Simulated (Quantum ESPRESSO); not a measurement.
# HgS (F-43m) in Quantum ESPRESSO: further runs

Runs on HgS. Level: PBE. Tasks: single point, equation of state.

Everything below comes from runs of Quantum ESPRESSO 7.5. Logs are shortened: lines on timing, memory, paths and dates and some standing lists are left out, and cuts for length are marked.

## 1. The crystal as given

Symmetry: F-43m, No. 216, cubic system. Conventional cell: a = 5.852 Å, b = 5.852 Å, c = 5.852 Å, α = 90.00°, β = 90.00°, γ = 90.00°. Hg (site symmetry -43m) has 4 S at 2.53 Å as nearest neighbours. S (site symmetry -43m) has 4 Hg at 2.53 Å as nearest neighbours.

Measurements of this composition are mostly on another form, of space group No. 152.

## 2. Single point, PBE, 23.54 Å³/atom

pw.in reads:

```
&CONTROL
  calculation = 'scf'
  prefix = 'pwscf'
  outdir = './tmp'
  pseudo_dir = './pseudo'
  tprnfor = .true.
  tstress = .true.
  disk_io = 'nowf'
/
&SYSTEM
  ibrav = 0
  nat = 2
  ntyp = 2
  ecutwfc = 66
  nbnd = 20
  occupations = 'smearing'
  smearing = 'fd'
  degauss = 0.00367493
/
&ELECTRONS
  conv_thr = 4d-10
  electron_maxstep = 120
  mixing_beta = 0.5
/
ATOMIC_SPECIES
Hg   200.5920 Hg_ONCV_PBE-1.2.upf
S     32.0600 S_ONCV_PBE-1.2.upf
CELL_PARAMETERS angstrom
   0.0000000000    2.8661220162    2.8661220162
   2.8661220162    0.0000000000    2.8661220162
   2.8661220162    2.8661220162    0.0000000000
ATOMIC_POSITIONS crystal
Hg     0.0000000000    0.0000000000    0.0000000000
S      0.7500000000    0.7500000000    0.7500000000
K_POINTS automatic
8 8 8 0 0 0
```

Potentials or basis: SG15 PBE 1.2.

On the command line:

```
$ OMP_NUM_THREADS=1 pw.x -in pw.in > pw.out
```

pw.out:

```text
This program is part of the open-source Quantum ESPRESSO suite
     for quantum simulation of materials; please cite
         "P. Giannozzi et al., J. Phys.:Condens. Matter 21 395502 (2009);
         "P. Giannozzi et al., J. Phys.:Condens. Matter 29 465901 (2017);
         "P. Giannozzi et al., J. Chem. Phys. 152 154105 (2020);
     in publications or presentations arising from this work. More details at

     Message from routine setup:
     using ibrav=0 with symmetry is DISCOURAGED, use correct ibrav instead

     G-vector sticks info
     --------------------
     sticks:   dense  smooth     PW     G-vecs:    dense   smooth      PW
     Sum        1069    1069    313                23049    23049    3719

     Using Slab Decomposition

     bravais-lattice index     =            0
     lattice parameter (alat)  =       7.6596  a.u.
     unit-cell volume          =     317.7683 (a.u.)^3
     number of atoms/cell      =            2
     number of atomic types    =            2
     number of electrons       =        26.00
     number of Kohn-Sham states=           20
     kinetic-energy cutoff     =      66.0000  Ry
     charge density cutoff     =     264.0000  Ry
     scf convergence threshold =      4.0E-10
     mixing beta               =       0.5000
     number of iterations used =            8  plain     mixing
     Exchange-correlation= PBE
                           (   1   4   3   4   0   0   0)

     celldm(1)=   7.659643  celldm(2)=   0.000000  celldm(3)=   0.000000
     celldm(4)=   0.000000  celldm(5)=   0.000000  celldm(6)=   0.000000

     crystal axes: (cart. coord. in units of alat)
               a(1) = (   0.000000   0.707107   0.707107 )
               a(2) = (   0.707107   0.000000   0.707107 )
               a(3) = (   0.707107   0.707107   0.000000 )

     reciprocal axes: (cart. coord. in units 2 pi/alat)
               b(1) = ( -0.707107  0.707107  0.707107 )
               b(2) = (  0.707107 -0.707107  0.707107 )
               b(3) = (  0.707107  0.707107 -0.707107 )

     PseudoPot. # 1 for Hg read from file:
     Hg_ONCV_PBE-1.2.upf
     Pseudo is Norm-conserving, Zval = 20.0
     Generated using ONCVPSP code by D. R. Hamann
     Using radial grid of  602 points,  8 beta functions with:
                l(1) =   0
                l(2) =   0
                l(3) =   1
                l(4) =   1
                l(5) =   2
                l(6) =   2
                l(7) =   3
                l(8) =   3

     PseudoPot. # 2 for S  read from file:
     S_ONCV_PBE-1.2.upf
     Pseudo is Norm-conserving, Zval =  6.0
     Generated using ONCVPSP code by D. R. Hamann
     Using radial grid of  602 points,  4 beta functions with:
                l(1) =   0
                l(2) =   0
                l(3) =   1
                l(4) =   1

     atomic species   valence    mass     pseudopotential
     Hg               20.00   200.59200     Hg( 1.00)
     S                 6.00    32.06000     S ( 1.00)

     24 Sym. Ops. (no inversion) found

   Cartesian axes

     site n.     atom                  positions (alat units)
         1        Hg     tau(   1) = (   0.0000000   0.0000000   0.0000000  )
         2        S      tau(   2) = (   1.0606602   1.0606602   1.0606602  )

     number of k points=    29  Fermi-Dirac smearing, width (Ry)=  0.0037
                       cart. coord. in units 2pi/alat
        k(    1) = (   0.0000000   0.0000000   0.0000000), wk =   0.0039062
        k(    2) = (   0.0883883   0.0883883  -0.0883883), wk =   0.0312500
        k(    3) = (   0.1767767   0.1767767  -0.1767767), wk =   0.0312500
        k(    4) = (   0.2651650   0.2651650  -0.2651650), wk =   0.0312500
        k(    5) = (  -0.3535534  -0.3535534   0.3535534), wk =   0.0156250
        k(    6) = (   0.1767767   0.0000000   0.0000000), wk =   0.0234375
[... 21 lines left out ...]
        k(   28) = (  -0.7071068   0.1767767  -0.0000000), wk =   0.0468750
        k(   29) = (  -0.7071068   0.3535534   0.0000000), wk =   0.0234375

     Dense  grid:    23049 G-vectors     FFT dimensions: (  40,  40,  40)

     Initial potential from superposition of free atoms

     starting charge      25.9707, renormalised to      26.0000
     Starting wfcs are random

     Self-consistent Calculation

     iteration #  1     ecut=    66.00 Ry     beta= 0.50
     Davidson diagonalization with overlap
     ethr =  1.00E-02,  avg # of iterations = 10.3

     Threshold (ethr) on eigenvalues was too large:
     Diagonalizing with lowered threshold

     Davidson diagonalization with overlap
     ethr =  5.09E-04,  avg # of iterations =  2.3

     total energy              =    -330.70423208 Ry
     estimated scf accuracy    <       0.12015380 Ry

     iteration #  2     ecut=    66.00 Ry     beta= 0.50
     Davidson diagonalization with overlap
     ethr =  4.62E-04,  avg # of iterations =  2.0
[... 50 lines left out ...]
     total energy              =    -330.74420074 Ry
     estimated scf accuracy    <          7.0E-10 Ry

     iteration # 10     ecut=    66.00 Ry     beta= 0.50
     Davidson diagonalization with overlap
     ethr =  2.70E-12,  avg # of iterations =  2.0

     End of self-consistent calculation

          k = 0.0000 0.0000 0.0000 (  2891 PWs)   bands (ev):

  -105.2815 -53.6305 -53.6305 -53.6305  -4.3889   1.8849   1.8849   1.8849
     2.9335   2.9335   9.0239   9.4038   9.4038   9.4038  15.3366  15.3366
    15.3366  19.5756  21.0330  21.0330

          k = 0.0884 0.0884-0.0884 (  2836 PWs)   bands (ev):

  -105.2815 -53.6307 -53.6305 -53.6305  -4.3023   1.9071   1.9268   1.9268
     2.9300   2.9300   7.8917   9.2327   9.2327  10.2424  14.9529  15.5606
    15.5606  20.3783  20.3783  20.4873
[... 13 lines left out ...]
          k =-0.3536-0.3536 0.3536 (  2884 PWs)   bands (ev):

  -105.2815 -53.6318 -53.6307 -53.6307  -3.7678   2.1166   2.1166   3.0170
     3.0170   3.3680   3.4393   8.3002   8.3002  11.0308  16.1361  16.1361
    16.4491  19.6089  21.4500  21.4501

          k = 0.1768 0.0000 0.0000 (  2850 PWs)   bands (ev):

  -105.2815 -53.6307 -53.6306 -53.6306  -4.2733   1.8655   1.9663   1.9663
     2.8948   2.9605   7.8726   8.9612   8.9612  10.6444  14.4698  15.8300
    15.8300  19.3469  20.9812  21.0852

          k = 0.2652 0.0884-0.0884 (  2867 PWs)   bands (ev):

  -105.2815 -53.6310 -53.6307 -53.6307  -4.1003   1.9119   2.0664   2.0790
     2.8775   2.9866   6.7587   8.5188   8.5734  11.3299  14.2161  16.0900
    16.3314  18.9089  20.7158  21.6052
[... 19 lines left out ...]
          k =-0.0884-0.2652 0.2652 (  2874 PWs)   bands (ev):

  -105.2815 -53.6313 -53.6308 -53.6307  -3.9526   2.0769   2.0782   2.2049
     2.9007   3.0109   5.7587   7.8307   8.7563  11.5405  15.0998  15.7756
    16.1428  19.5417  20.8159  21.2458

          k = 0.0000-0.1768 0.1768 (  2862 PWs)   bands (ev):

  -105.2815 -53.6309 -53.6307 -53.6306  -4.1723   1.9421   1.9763   2.0254
     2.8977   2.9634   7.0943   8.4797   9.1446  10.9473  14.6869  15.7600
    15.8782  19.5753  20.3076  21.5537

          k = 0.3536 0.0000 0.0000 (  2858 PWs)   bands (ev):

  -105.2815 -53.6311 -53.6308 -53.6308  -3.9851   1.8707   2.1899   2.1899
     2.8403   3.0263   6.5378   8.0165   8.0165  11.9615  13.3538  17.0558
    17.0558  17.8578  20.8521  23.4509

          k = 0.4419 0.0884-0.0884 (  2878 PWs)   bands (ev):

  -105.2815 -53.6314 -53.6309 -53.6309  -3.8051   1.9705   2.3089   2.3422
     2.9219   3.0575   5.5554   7.4616   7.6170  12.4145  13.4687  16.7425
    17.5565  18.8002  21.0072  23.3995
[... 7 lines left out ...]
          k =-0.0884-0.4419 0.4419 (  2887 PWs)   bands (ev):

  -105.2815 -53.6316 -53.6312 -53.6308  -3.6534   2.1597   2.3133   2.8292
     2.9700   3.2399   4.1779   6.5177   7.8261  12.5897  14.7488  16.7602
    17.0657  19.6984  20.6372  22.5825

          k = 0.0000-0.3536 0.3536 (  2878 PWs)   bands (ev):

  -105.2815 -53.6315 -53.6311 -53.6307  -3.7729   2.1527   2.2023   2.4982
     2.9028   3.0659   5.0627   6.7732   8.3281  12.3475  15.1470  15.6899
    16.6211  19.7116  21.4408  22.3128

          k = 0.5303-0.0000 0.0000 (  2886 PWs)   bands (ev):

  -105.2815 -53.6316 -53.6310 -53.6310  -3.6857   1.9459   2.4684   2.4684
     2.9978   3.0934   5.1595   7.1464   7.1464  12.6515  12.8062  17.6847
    18.6918  18.6918  20.7185  24.0382

          k =-0.0884-0.6187 0.6187 (  2883 PWs)   bands (ev):

  -105.2815 -53.6317 -53.6311 -53.6310  -3.5912   2.0344   2.5340   2.5636
     3.0902   3.3348   4.4334   6.6590   7.0086  12.7446  13.2134  17.5934
    18.7729  19.5000  21.2908  22.6655

          k = 0.0000-0.5303 0.5303 (  2882 PWs)   bands (ev):

  -105.2815 -53.6316 -53.6313 -53.6309  -3.5787   2.1375   2.4726   2.6921
     3.0243   3.6279   3.9734   6.2061   7.2906  12.8173  14.0971  17.5925
    17.9761  18.7867  21.1892  23.0167

          k =-0.7071 0.0000 0.0000 (  2874 PWs)   bands (ev):

  -105.2815 -53.6318 -53.6310 -53.6310  -3.5591   1.9808   2.6085   2.6085
     3.1214   3.4200   4.2455   6.7866   6.7866  12.7160  12.7174  18.0312
    19.9580  19.9580  20.6622  22.4065

          k = 0.3536 0.1768 0.0000 (  2865 PWs)   bands (ev):

  -105.2815 -53.6313 -53.6309 -53.6307  -3.9230   1.9926   2.1645   2.2332
     2.8820   3.0291   5.9586   7.5545   8.3643  12.0320  14.1438  15.9730
    16.9213  18.9210  21.0691  22.6762

          k =-0.2652-0.4419 0.6187 (  2876 PWs)   bands (ev):

  -105.2815 -53.6315 -53.6310 -53.6308  -3.7416   2.1392   2.2274   2.5330
     2.9798   3.0834   4.8078   6.9979   7.9607  12.4246  14.7902  15.6943
    17.3493  19.5404  21.6764  22.1673
[... 13 lines left out ...]
          k =-0.0884-0.4419 0.6187 (  2878 PWs)   bands (ev):

  -105.2815 -53.6316 -53.6312 -53.6310  -3.5919   2.1891   2.4015   2.7029
     2.9699   3.5243   4.1372   6.3436   7.1696  13.0735  14.3279  16.4284
    17.9638  19.4801  21.6775  22.3655

          k = 0.0000-0.3536 0.5303 (  2870 PWs)   bands (ev):

  -105.2815 -53.6315 -53.6313 -53.6309  -3.6231   2.2186   2.3210   2.7859
     2.9171   3.3045   4.3523   6.2798   7.4897  13.0168  14.7967  15.8154
    18.0039  19.2954  21.0335  22.9676

          k =-0.7071 0.1768-0.0000 (  2886 PWs)   bands (ev):

  -105.2815 -53.6317 -53.6311 -53.6310  -3.5602   2.1015   2.5163   2.6329
     3.0502   3.6329   4.0640   6.5026   6.8196  13.0411  13.4323  17.6419
    17.9769  20.1751  21.7003  22.3359

          k =-0.7071 0.3536 0.0000 (  2872 PWs)   bands (ev):

  -105.2815 -53.6315 -53.6313 -53.6310  -3.5613   2.2492   2.4471   2.7414
     2.8637   3.8461   3.8943   6.2129   6.8473  13.4103  14.6621  16.2115
    17.2375  20.3943  22.1997  22.2239

     the Fermi energy is     9.4552 ev

!    total energy              =    -330.74420074 Ry
     estimated scf accuracy    <          5.0E-11 Ry
     smearing contrib. (-TS)   =      -0.00004192 Ry
     internal energy E=F+TS    =    -330.74415882 Ry

     The total energy is F=E-TS. E is the sum of the following terms:
     one-electron contribution =    -199.74953116 Ry
     hartree contribution      =     103.39589027 Ry
     xc contribution           =     -32.08352195 Ry
     ewald contribution        =    -202.30699598 Ry

     convergence has been achieved in  10 iterations

     Forces acting on atoms (cartesian axes, Ry/au):

     atom    1 type  1   force =     0.00000000    0.00000000    0.00000000
     atom    2 type  2   force =     0.00000000   -0.00000000    0.00000000

     Total force =     0.000000     Total SCF correction =     0.000000

     Computing stress (Cartesian axis) and pressure

          total   stress  (Ry/bohr**3)                   (kbar)     P=       92.87
   0.00063132  -0.00000000   0.00000000           92.87       -0.00        0.00
  -0.00000000   0.00063132   0.00000000           -0.00       92.87        0.00
   0.00000000   0.00000000   0.00063132            0.00        0.00       92.87

=------------------------------------------------------------------------------=
   JOB DONE.
=------------------------------------------------------------------------------=
```

Run time: 32 s. Hardware: 1 thread of Arm Neoverse V1, shared host; peak memory 0.09 GiB.

What came out:

- Free energy: -4500.0041 eV
- Pressure: 9.3 GPa
- Band gap on the k mesh: none (metal or under the smearing width)

## 3. Single point, PBE, 24.05 Å³/atom

Changes to pw.in since step 2:

```diff
@@ -28,5 +28,5 @@
 CELL_PARAMETERS angstrom
-   0.0000000000    2.8661220162    2.8661220162
-   2.8661220162    0.0000000000    2.8661220162
-   2.8661220162    2.8661220162    0.0000000000
+   0.0000000000    2.8863066391    2.8863066391
+   2.8863066391    0.0000000000    2.8863066391
+   2.8863066391    2.8863066391    0.0000000000
 ATOMIC_POSITIONS crystal
```

Potentials or basis: SG15 PBE 1.2.

On the command line:

```
$ OMP_NUM_THREADS=1 pw.x -in pw.in > pw.out
```

It took 32 s on 1 thread of Arm Neoverse V1, shared host; peak memory 0.09 GiB.

The run converged. Its results:

```
Free energy            : -4500.0565 eV
Pressure               : 7.4 GPa
Band gap on the k mesh : none (metal or under the smearing width)
```

## 4. Single point, PBE, 24.55 Å³/atom

Changes to pw.in since step 3:

```diff
@@ -28,5 +28,5 @@
 CELL_PARAMETERS angstrom
-   0.0000000000    2.8863066391    2.8863066391
-   2.8863066391    0.0000000000    2.8863066391
-   2.8863066391    2.8863066391    0.0000000000
+   0.0000000000    2.9062128311    2.9062128311
+   2.9062128311    0.0000000000    2.9062128311
+   2.9062128311    2.9062128311    0.0000000000
 ATOMIC_POSITIONS crystal
```

On the command line:

```
$ OMP_NUM_THREADS=1 pw.x -in pw.in > pw.out
```

Run time: 45 s. Hardware: 1 thread of Arm Neoverse V1, shared host; peak memory 0.09 GiB.

The run converged. Its results:

```yaml
Free_energy: -4500.0978 eV
Pressure: 5.8 GPa
Band_gap_on_the_k_mesh: none (metal or under the smearing width)
```

## 5. Single point, PBE, 25.05 Å³/atom

Changes to pw.in since step 4:

```diff
@@ -28,5 +28,5 @@
 CELL_PARAMETERS angstrom
-   0.0000000000    2.9062128311    2.9062128311
-   2.9062128311    0.0000000000    2.9062128311
-   2.9062128311    2.9062128311    0.0000000000
+   0.0000000000    2.9258500000    2.9258500000
+   2.9258500000    0.0000000000    2.9258500000
+   2.9258500000    2.9258500000    0.0000000000
 ATOMIC_POSITIONS crystal
```

On the command line:

```
$ OMP_NUM_THREADS=1 pw.x -in pw.in > pw.out
```

Run time: 45 s. Hardware: 1 thread of Arm Neoverse V1, shared host; peak memory 0.1 GiB.

It converged, with:

- Free energy: -4500.1292 eV
- Pressure: 4.3 GPa
- Band gap on the k mesh: none (metal or under the smearing width)

## 6. Single point, PBE, 25.55 Å³/atom

Changes to pw.in since step 5:

```diff
@@ -28,5 +28,5 @@
 CELL_PARAMETERS angstrom
-   0.0000000000    2.9258500000    2.9258500000
-   2.9258500000    0.0000000000    2.9258500000
-   2.9258500000    2.9258500000    0.0000000000
+   0.0000000000    2.9452270548    2.9452270548
+   2.9452270548    0.0000000000    2.9452270548
+   2.9452270548    2.9452270548    0.0000000000
 ATOMIC_POSITIONS crystal
```

Potentials or basis: SG15 PBE 1.2.

On the command line:

```
$ OMP_NUM_THREADS=1 pw.x -in pw.in > pw.out
```

It took 47 s on 1 thread of Arm Neoverse V1, shared host; peak memory 0.1 GiB.

Results (log left out):

| Property | Result |
| --- | --- |
| Free energy | -4500.1518 eV |
| Pressure | 2.9 GPa |
| Band gap on the k mesh | none (metal or under the smearing width) |

## 7. Single point, PBE, 26.05 Å³/atom

Changes to pw.in since step 6:

```diff
@@ -28,5 +28,5 @@
 CELL_PARAMETERS angstrom
-   0.0000000000    2.9452270548    2.9452270548
-   2.9452270548    0.0000000000    2.9452270548
-   2.9452270548    2.9452270548    0.0000000000
+   0.0000000000    2.9643524417    2.9643524417
+   2.9643524417    0.0000000000    2.9643524417
+   2.9643524417    2.9643524417    0.0000000000
 ATOMIC_POSITIONS crystal
```

On the command line:

```
$ OMP_NUM_THREADS=1 pw.x -in pw.in > pw.out
```

Run time: 47 s. Hardware: 1 thread of Arm Neoverse V1, shared host; peak memory 0.1 GiB.

It converged, with:

| Property | Result |
| --- | --- |
| Free energy | -4500.1665 eV |
| Pressure | 1.7 GPa |
| Band gap on the k mesh | none (metal or under the smearing width) |

## 8. Single point, PBE, 26.55 Å³/atom

Changes to pw.in since step 7:

```diff
@@ -28,5 +28,5 @@
 CELL_PARAMETERS angstrom
-   0.0000000000    2.9643524417    2.9643524417
-   2.9643524417    0.0000000000    2.9643524417
-   2.9643524417    2.9643524417    0.0000000000
+   0.0000000000    2.9832341765    2.9832341765
+   2.9832341765    0.0000000000    2.9832341765
+   2.9832341765    2.9832341765    0.0000000000
 ATOMIC_POSITIONS crystal
```

On the command line:

```
$ OMP_NUM_THREADS=1 pw.x -in pw.in > pw.out
```

Wall time 47 s (1 thread of Arm Neoverse V1, shared host); peak memory 0.1 GiB.

The run converged. Its results:

| Quantity | Value |
| --- | --- |
| Free energy | -4500.1741 eV |
| Pressure | 0.7 GPa |
| Band gap on the k mesh | none (metal or under the smearing width) |

## 9. Equation of state, PBE

Potentials or basis: SG15 PBE 1.2.

No new run: the results of the series are fitted here.

What came out:

```yaml
Equilibrium_volume: "26.90 Å³/atom (rough: see the caveat)"
Bulk_modulus: 50 GPa (rough)
```

Energy against volume, from the lowest point:
| volume (Å³/atom) | energy (meV/atom) |
| --- | --- |
| 23.544 | 85.01 |
| 24.045 | 58.82 |
| 24.546 | 38.15 |
| 25.047 | 22.43 |
| 25.548 | 11.14 |
| 26.049 | 3.80 |
| 26.550 | 0.00 |

Caveat: the minimum lies near or beyond the end of the volumes run.
